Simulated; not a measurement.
ZrO2:

```xyz
12
Lattice="6.6350 -1.9928 0.0000 6.6350 1.9928 0.0000 -2.0764 0.0000 6.7444" Properties=species:S:1:pos:R:3 pbc="T T T"
Zr   10.2928    0.0000    5.3162
Zr   10.2717    0.0000    1.4301
Zr    0.9219    0.0000    5.3142
Zr    0.9009    0.0000    1.4281
O    12.2341    0.0000    0.8221
O     3.0812    0.0000    5.3331
O    10.5184    0.0000    3.3415
O     8.0434    0.0000    5.7599
O     3.1503    0.0000    0.9845
O     0.6752    0.0000    3.4028
O     8.1124    0.0000    1.4113
O    -1.0404    0.0000    5.9223
```

The cell comes from a database or a generator and needn't be the stable form of this composition.

Program: an electronic-structure code. Alike in all runs: cell as given; k mesh 7 × 7 × 4; smearing fermi-dirac 0.05 eV. Hardware: 4 threads of Arm Neoverse V2 (shared host).

Q: Order these runs on this cell by their wall time, lowest first.
A. task single point; level PBE; potentials or basis built-in PAW; spin off; cutoff (eV) 500
B. task band structure; level PBE; potentials or basis PseudoDojo standard (PBE files); spin off; cutoff (eV) 1143; points for each segment of the path 10
C. task band structure; level r2SCAN; potentials or basis built-in PAW; spin off; cutoff (eV) 500; points for each segment of the path 10
D. task band structure; level r2SCAN; potentials or basis built-in PAW; spin SOC, no magnetisation; cutoff (eV) 500; points for each segment of the path 10

A: A (16 s), C (41 s), B (93 s), D (480 s).
